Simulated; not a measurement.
This script for the Python package of the program (0.2.0) starts 5 runs on BiAu, space group C2/m. What input does the engine get in each?

`xc_biau.py`
```python
from dataclasses import dataclass

import dft as az


@dataclass(frozen=True)
class Settings:
    smearing: str = "gaussian"
    kspacing: float = 0.22


settings = Settings()

structure = (
    az.Lattice.of((2.223162, -2.200952, 0.0), (2.223162, 2.200952, 0.0), (-0.165676, 0.0, 5.703556))
    .atom("Bi", (0.0, 0.0, 0.5))
    .atom("Au", (0.0, 0.0, 0.0))
)

base = (
    structure.calculation()
    .occupations(settings.smearing, width=100 * az.meV)
    .kpoints(spacing=settings.kspacing)
    .forces()
    .stress()
)

rows = []
for value in ["blyp", "lda", "pbe", "pbesol", "revpbe"]:
    r = base.functional(value).run(threads=1).report
    rows.append((value, r["free_energy_ev"] / len(r["lattice"]["sites"]), r["n_iterations"], sum(r["stress_gpa"][i][i] for i in range(3)) / 3, max(abs(f) for row in r["forces_ev_ang"] for f in row), r["n_kpoints"]))

print("  functional   F/atom (eV)    iterations       P (GPa)  max component (eV/A)      k-points")
for row in rows:
    print(f"{str(row[0]):>12s}  {row[1]:12.5f}  {row[2]:12d}  {row[3]:12.3f}  {row[4]:20.4f}  {row[5]:12d}")
```

Run 1:
```yaml
crystal:
  lattice:
    - [2.223162, -2.200952, 0.0]
    - [2.223162, 2.200952, 0.0]
    - [-0.165676, 0.0, 5.703556]
  atoms:
    - { symbol: Bi, position: [0.0, 0.0, 0.5] }
    - { symbol: Au, position: [0.0, 0.0, 0.0] }
kpoints:
  mp_grid:
    kspacing: 0.22
hamiltonian:
  xc: blyp
scf:
  occupations:
    method: gaussian
    width: 0.1
output:
  forces: true
  stress: true
```

Run 2, against run 1:
```diff
-  xc: blyp
+  xc: lda
```

Run 3, against run 1:
```diff
-  xc: blyp
+  xc: pbe
```

Run 4, against run 1:
```diff
-  xc: blyp
+  xc: pbesol
```

Run 5, against run 1:
```diff
-  xc: blyp
+  xc: revpbe
```

```console
$ python xc_biau.py
DeckWarning: basis.ecutwfc = 420 eV, auto-derived from the records' recommended cutoffs: set by Bi (normal level)
  functional   F/atom (eV)    iterations       P (GPa)  max component (eV/A)      k-points
        blyp  -12800.53984             6         4.638                0.0000           172
         lda  -12475.07703             6        -5.591                0.0000           172
         pbe  -12772.73087             6         0.130                0.0000           172
      pbesol  -12624.26127             6        -3.606                0.0000           172
      revpbe  -12783.33335             6         1.608                0.0000           172
```
(Warnings from the package without file and line.)

From lowest to highest: LDA (-5.6 GPa), PBEsol (-3.6 GPa), PBE (0.1 GPa), revPBE (1.6 GPa) and BLYP (4.6 GPa). At a fixed cell a lower pressure usually means a smaller equilibrium volume, so LDA prefers the smallest cell and BLYP the largest.

Notes:
- BLYP can be off by several per cent in the lattices of metals, and by several GPa in the pressure at a fixed cell.
- Forces vanish by symmetry here and test nothing.
- Pressure is positive in compression.
- Spin-orbit coupling, which matters for elements this heavy, is left out.
- The structure comes from a database of computed cells and needn't be a stable or known phase.
- Total energies of different functionals can't be compared; pressures, moments and gaps at this one structure can.
- The whole script took 48 s on 1 thread of Arm Neoverse V1 (shared host), peak memory 0.41 GiB.
